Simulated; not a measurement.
# Pa: relaxing cell and atoms

The start is Pa, a database structure at a slightly changed volume. Where does it settle when we relax cell and atoms, and what is it like there?

Method: DFT, PBE, no spin polarisation, plane waves, PAW.

**1. The structure**

The structure is tetragonal, space group I4/mmm (No. 139). Conventional cell: a = 3.926 Å, b = 3.926 Å, c = 3.239 Å, α = 90.00°, β = 90.00°, γ = 90.00°. Pa (site symmetry 4/mmm) is surrounded by 10 Pa at 3.21 to 3.24 Å.

In its conventional cell, by symmetry (the run takes the cell typed in the input):

```cif
data_structure
_symmetry_space_group_name_H-M 'I4/mmm'
_symmetry_Int_Tables_number 139
_cell_length_a 3.9260
_cell_length_b 3.9260
_cell_length_c 3.2388
_cell_angle_alpha 90.000
_cell_angle_beta 90.000
_cell_angle_gamma 90.000
_cell_volume 49.92
loop_
_atom_site_label
_atom_site_type_symbol
_atom_site_symmetry_multiplicity
_atom_site_Wyckoff_symbol
_atom_site_fract_x
_atom_site_fract_y
_atom_site_fract_z
_atom_site_occupancy
Pa1 Pa 2 a 0.00000 0.00000 0.00000 1
```

The first density is read from a saved solution for the starting cell.

**2. The relaxation**

input.yaml reads:

```yaml
crystal:
  lattice:
    - [-1.962992, 1.962992, 1.619406]
    - [1.962992, -1.962992, 1.619406]
    - [1.962992, 1.962992, -1.619406]
  atoms:
    - { symbol: Pa, position: [0.0, 0.0, 0.0] }
  symmetry: { tolerance: 0.0003 }
kpoints:
  mp_grid: { grid: [13, 13, 13], shift: [0, 0, 0] }
magnetization:
  spin_polarized: false
scf:
  occupations: { method: fermi_dirac }
  lower_state_search: "off"
hamiltonian:
  pseudopotentials: { kind: paw }
  xc: pbe
basis:
  ecutwfc: 420
  fft_grid_basis: typed
relax:
  max_steps: 40
  cell: { p_target: 0.0 }
  f_tol: 0.03
output:
  forces: true
  stress: true
  eigenvalues: true
  bader: true
  populations: true
  elf: true
  write_potential: true
  volumetric_format: npy
  dos:
    e_range: [-12, 8]
    de: 0.05
    projected: { site_lists: { Pa: [Pa] } }
checkpoint:
  read: saved_state
```

Command:

```
$ dft run input.yaml --threads 2 --pin off --max-ram 3584MiB --backend cpu --events-out ev --progress --plain --runs-dir out
```

Output, cut to the lines that bear on the results:

```text
Warning: checkpoint.read: basis.xc_grid differs: saved 1, current 2 (points along each axis for each point of the dense box; where the key is left out runs that use forces, runs that use the stress, dielectric runs by a finite field, finite-displacement phonons, runs of [...]
Warning: RAYON_NUM_THREADS=2 ignored (pool sized by the plan → 2); use --threads N
Pa: projections on atomic orbitals take those of the free atom [Xe 4f14 5d10] 5f2 6s2 6p6 6d1 7s2, of charge +0.00 (hamiltonian.pseudopotentials.projection_atoms); the dataset's partial waves leave at most 6.5e-5 of an orbital's norm unspanned inside its sphere
band count auto-derived: 16 (N_el = 13.0; filled up to band 7; 11 by the electrons, moments and atoms)
[...]
Pseudopotentials: kind: paw
Pseudopotential: Pa, paw, valence charge 13, recommended cutoff 420 eV (normal), Pa.paw
Functional definition: PBE
[...]
Crystal: 1 atoms, lattice volume = 24.960 Å³
Basis set: ecut = 420 eV, 513 PW (Γ), exchange–correlation on 48×48×48 points (8 copies of the dense FFT grid, shifted against one another)
Bands: 16, of which v1, the nominal top of the filled ones, is band 7 counted from 1 (6 counted from 0)
Symmetry: 16 space group operations
Space group: I4/mmm (ITA 139), of the structure as read, at distance tolerance 8.8e-4 Å
k-points: 196 of 2197
[...]
SCF iter   1: F=—  HF=-13647.846177 eV  |F-HF|=—  |Δ(HF+E_count)|=         —  Δρ=3.16e-3  dr2=2.11e-3  ethr=1.55e-5  ⟨swp⟩=1.3  Hψ=22573  notcnv=0
[...]
relax step   1: F+E_penalty+E_count = -13647.84610983 eV  Δ(F+E_penalty+E_count) = +0.000e0 eV  max|allowed force component| = 0.000e0 eV/Å  Δτ_max = 0.0000 Å  P = -0.608 GPa  Ω = 24.960 Å³  (6 SCF iters, dr2 threshold 1.00e-7 eV, accepted)
[...]
relax step   2: F+E_penalty+E_count = -13647.84693143 eV  Δ(F+E_penalty+E_count) = -8.216e-4 eV  max|allowed force component| = 0.000e0 eV/Å  Δτ_max = 0.0000 Å  P = +0.621 GPa  Ω = 24.653 Å³  energy of the carried Pulay correction = +1.146e-4 eV  (6 SCF iters, dr2 threshold 1.00e-7 eV, accepted)
[...]
relax step   3: F+E_penalty+E_count = -13647.84853140 eV  Δ(F+E_penalty+E_count) = -1.600e-3 eV  max|allowed force component| = 0.000e0 eV/Å  Δτ_max = 0.0000 Å  P = -0.027 GPa  Ω = 24.812 Å³  energy of the carried Pulay correction = +5.647e-5 eV  (6 SCF iters, dr2 threshold 1.00e-7 eV, accepted)
[...]
```

**3. More of the same log**

Output, continued, cut to the lines that bear on the results:

```text
SCF iter   1: F=—  HF=-13647.848535 eV  |F-HF|=—  |Δ(HF+E_count)|=         —  Δρ=4.26e-5  dr2=4.86e-7  ethr=3.35e-9  ⟨swp⟩=2.0  Hψ=18493  notcnv=0
[...]
relax step   4: F+E_penalty+E_count = -13647.84853505 eV  Δ(F+E_penalty+E_count) = -3.656e-6 eV  max|allowed force component| = 0.000e0 eV/Å  Δτ_max = 0.0000 Å  P = -0.001 GPa  Ω = 24.806 Å³  energy of the carried Pulay correction = +5.874e-5 eV  (6 SCF iters, accepted)
[...]
relax step   5: F+E_penalty+E_count = -13647.84847230 eV  Δ(F+E_penalty+E_count) = +6.275e-5 eV  max|allowed force component| = 0.000e0 eV/Å  Δτ_max = 0.0000 Å  P = +0.000 GPa  Ω = 24.806 Å³  stress off target by 1.31e-3 GPa  SCF on the basis re-selected at this cell (its energy is not [...]
SCF converged after 8 iterations
Free energy (F): -13647.848472 eV
[...]
E sigma→0 (E₀):  -13647.807570 eV
Entropy (-TS):   -0.081804 eV (-81.804 meV/atom)
[...]
--- Band table (eV; the first three rows and the last of 196) ---
  k-point 0: bands = ["-21.6923", "3.6477", "3.6477", "4.1769", "15.5947", "19.8272", "19.8272", "19.9518", "20.8545", "22.0536", "22.0536", "22.8058", "23.0586", "23.0940", "23.5591", "23.5591"]
[...]
--- Relaxed structure (4 steps of the walk, 4 accepted, 1 SCFs on fresh bases) ---
  F+E_penalty+E_count = -13647.84847230 eV   max|allowed force component| = 0.000e0 eV/Å   (the final SCF, on the basis selected at the relaxed cell)
  cell:  # Å, volume = 24.8057 Å³
    - [-1.9687767061990797, 1.9687767061990797, 1.599919234382706]
    - [1.9687767061990797, -1.9687767061990797, 1.599919234382706]
    - [1.9687767061990797, 1.9687767061990797, -1.599919234382706]
  atoms:
    - { symbol: Pa, position: [0.0, 0.0, 0.0] }
--- Löwdin populations: 1 site ---
  site symbol       q [e]
     0     Pa     12.9780
  spilling = 0.001692 (of n_electrons = 13.000000)
--- Bader charges: 1 site ---
  site symbol  charge [e]  shift [e]
     0     Pa      0.0000     0.0000
  estimated error of the sums over rays = 1.0e-6 e
```

Wall time 7.5 s (2 threads of an x86-64 CPU, shared host); peak memory 0.52 GiB.

Relaxation path:

| step | energy from step 1 (eV/cell) | largest force component (eV/Å) | pressure (GPa) | volume (Å³) |
| --- | --- | --- | --- | --- |
| 1 | 0.0000 | 0.0000 | -0.61 | 24.96 |
| 2 | -0.0008 | 0.0000 | 0.62 | 24.65 |
| 3 | -0.0024 | 0.0000 | -0.03 | 24.81 |
| 4 | -0.0024 | 0.0000 | 0.00 | 24.81 |
| 5 | -0.0024 | 0.0000 | 0.00 | 24.81 |

Step 1 is the start. Step 5 repeats the geometry before on a plane-wave basis chosen anew for that cell, so the energy can jump there without any move; the table keeps such jumps.

| input's cell | before | after | change |
| --- | --- | --- | --- |
| a (Å) | 3.214 | 3.211 | -0.1 % |
| b (Å) | 3.214 | 3.211 | -0.1 % |
| c (Å) | 3.214 | 3.211 | -0.1 % |
| α (°) | 104.71 | 104.37 | -0.33° |
| β (°) | 104.71 | 104.37 | -0.33° |
| γ (°) | 119.49 | 120.23 | +0.75° |
| volume (Å³/atom) | 24.96 | 24.81 | -0.6 % |

**4. Density of states**

States per cell by energy window, from dos.tsv and pdos.tsv (tetrahedra; eV from the Fermi level):

| from | to | total | Pa d | Pa f |
| --- | --- | --- | --- | --- |
| -5.0 | -4.0 | 0.01 | 0.00 | 0.00 |
| -4.0 | -3.0 | 0.20 | 0.13 | 0.01 |
| -3.0 | -2.0 | 1.26 | 0.86 | 0.14 |
| -2.0 | -1.0 | 1.45 | 0.97 | 0.34 |
| -1.0 | 0.0 | 1.99 | 0.76 | 1.08 |
| 0.0 | 1.0 | 3.42 | 0.45 | 2.85 |
| 1.0 | 2.0 | 4.86 | 0.43 | 4.29 |
| 2.0 | 3.0 | 4.79 | 0.62 | 4.08 |

The bands computed are complete only to about 3.4 eV above the Fermi level.

**5. Atomic charges**

Gathered by element (positive charge: electrons given up): Löwdin charges also hold the electrons that the projection spills.

| element | atoms | Bader charge (e) | Bader volume (Å³) | Löwdin charge (e) |
| --- | --- | --- | --- | --- |
| Pa | 1 | 0.00 | 24.8 | +0.02 |

**6. Fields in real space**

Maps in the plane spanned by a and b at height 0.000 along c (axes of the input's cell), one cell: a runs left to right (10 points from zero), b bottom to top (10 points), 120° apart. These are the smooth PAW fields, not the true ones near the nuclei.

Valence density. Ten steps from '0' (0.24 e/Å³) to '9' (2.20 e/Å³), finer at the low end (step k begins (100^(k/10) - 1)/99 of the way up):
```
9986226899
9863036899
8630036788
4200024666
0233212332
4666420002
8887630036
9998630368
9998622689
9998404899
```

ELF. Values, 10 rows by 10 columns:
```
0.07 0.59 0.77 0.47 0.21 0.21 0.45 0.73 0.53 0.06
0.64 0.77 0.60 0.31 0.29 0.31 0.55 0.70 0.56 0.53
0.64 0.47 0.31 0.36 0.36 0.30 0.41 0.56 0.70 0.73
0.27 0.21 0.29 0.36 0.29 0.20 0.23 0.41 0.55 0.45
0.16 0.21 0.31 0.30 0.20 0.15 0.20 0.30 0.31 0.21
0.27 0.45 0.55 0.41 0.23 0.20 0.29 0.36 0.29 0.21
0.64 0.73 0.70 0.56 0.41 0.30 0.36 0.36 0.31 0.47
0.64 0.53 0.56 0.70 0.55 0.31 0.29 0.31 0.60 0.77
0.07 0.06 0.53 0.73 0.45 0.21 0.21 0.47 0.77 0.59
0.00 0.07 0.64 0.64 0.27 0.16 0.27 0.64 0.64 0.07
```

Atoms within 0.2 Å of the plane, in fractions of a and b: Pa at (0.00, 0.00).

**7. Outcome**

| quantity | value |
| --- | --- |
| moves | 3 |
| energy gained | 2.4 meV/atom |
| largest move | 0.00 Å |
| space group (0.01 Å), before / after | I4/mmm / I4/mmm |
| cell | a = 3.211 Å, b = 3.211 Å, c = 3.211 Å, α = 104.37°, β = 104.37°, γ = 120.23° |
| volume | 24.81 Å³/atom (-0.6 %) |
| pressure at the end | 0.00 GPa |
| character | metal |
| density of states, mean within 0.25 eV of the Fermi level | 2.6 per eV per cell |

The volume shrank by 0.6 %, and the atoms end where they began within the cell; the energy fell by 2.4 meV per atom. Bands cross the Fermi level: a metal; within 0.25 eV of the Fermi level the density of states averages 2.6 per eV per cell, mostly Pa f (74 %) and Pa d (21 %).

Limits of this run: many states at the Fermi level without spin polarisation, so a magnetic state may lie lower.
